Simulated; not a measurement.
**ZrS under changes of volume**

One of the cells (18.088 Å³/atom); the others are scaled copies at fixed shape and fractional positions:

```xyz
2
Lattice="0.0000 2.6250 2.6250 2.6250 0.0000 2.6250 2.6250 2.6250 0.0000" Properties=species:S:1:pos:R:3 pbc="T T T"
Zr    0.0000    0.0000    0.0000
S     2.6250    2.6250    2.6250
```

* Program: an electronic-structure code
* Functional: PBE
* Potentials or basis: built-in PAW
* Cutoff: 420 eV (not typed: the program's choice for these potentials)
* k mesh: 9 × 9 × 9
* Occupations: fermi-dirac, width 0.05 eV
* Spin: no spin polarisation

| volume (Å³/atom) | energy over the lowest point (meV/atom) | pressure (GPa) |
| --- | --- | --- |
| 17.003 | 18.08 | 7.3 |
| 17.364 | 5.48 | 4.0 |
| 17.726 | 0.00 | 1.0 |
| 18.088 | 0.90 | -1.7 |
| 18.450 | 7.51 | -4.0 |
| 18.811 | ? | ? |
| 19.173 | 35.50 | -8.1 |

Task: What does the run at 18.811 Å³/atom give?

Result: Energy over the lowest point 19.23 meV/atom; pressure -6.2 GPa.

Worked out: A Birch-Murnaghan fit of order 3 (a polynomial in V^(-2/3)) to the other rows has its minimum at 17.85 Å³/atom with B0 = V·E''(V) = 134 GPa and B' = 4.5. It gives 19.21 meV/atom at 18.811 Å³/atom, against the run's 19.23, and -dE/dV = -6.2 GPa, against -6.2.

Energies are extrapolated to zero smearing.

Run times: 7 timed runs behind this (PBE single point; inputs of 2 atoms) took 1.3 to 2.2 s of wall time each (median 1.9 s), on one thread of Intel Xeon at 2.3 GHz. Launch command: `dft run input.yaml --threads 1 --pin off --max-ram 3584MiB --backend cpu --events-out ev --progress --plain --runs-dir out`. The hosts were shared, so the times are rough. The program was a development build.
